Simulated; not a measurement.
# Sn₇Ru₃: ¹⁰¹Ru nuclear quadrupole resonance

Cell: a COD entry, ions relaxed with PBE at fixed cell.

Space group Im-3m (No. 229); a = 9.3532 Å.

| site | Wyckoff | site symmetry | x | y | z |
| --- | --- | --- | --- | --- | --- |
| Sn1 | 12d | -4m.2 | 0.2500 | 0.0000 | 0.5000 |
| Sn7 | 16f | .3m | 0.1613 | 0.1613 | 0.1613 |
| Ru | 12e | 4m.m | 0.3451 | 0.0000 | 0.0000 |

One atom of each set is listed; the run and its k-mesh use a cell of 20 atoms with edges of 8.10, 8.10, 8.10 Å.

The numbers come from a DFT calculation (PBE, plane waves and PAW, scalar-relativistic, 420 eV cutoff, Γ-centred 5×5×5 k-points, Fermi–Dirac smearing 0.05 eV).

¹⁰¹Ru: I = 5/2, Q = 457.0 mb (year-2017 value). Static lattice, zero field.

Q: The simulated lines lie at 10.5, 21.0 MHz. What are |C_Q|, η and |V_zz| at Ru?

A: For I = 5/2 and η = 0 the lines are 3|C_Q|/20 and twice that; η pulls their ratio below 2. Here |C_Q| = 69.9 MHz, η = 0.00 and |V_zz| = 6.33 × 10²¹ V/m². The calculation gives V_zz negative; the lines don't show the sign. The site has 8 Sn at 2.74–2.75 Å, 1 Ru at 2.90 Å.

An axis of threefold or higher order runs through Ru, so V_zz lies along it and η is zero.

At this cell the principal stresses reach 5 GPa in size with PBE, which can matter for small gradients. With no gap above 0.1 eV, as in a metal, the gradients can converge slowly in k. Without spin–orbit coupling (the program notes it for Ru and Sn) the gradients can shift by some per cent, and by up to a factor of two, as the program warns. With these PAW files V_zz is typically within 2 to 3 % of all-electron values, but misses above 10 % occur on Ru.

The run behind this (20 atoms in its input) needed 3 min of wall time on one thread of Arm Neoverse V1. Command: `dft run input.yaml --threads 1 --pin off --max-ram 3072MiB --backend cpu --events-out ev --progress --plain --runs-dir out`. The host was shared, so the time is rough. The program was a development build.
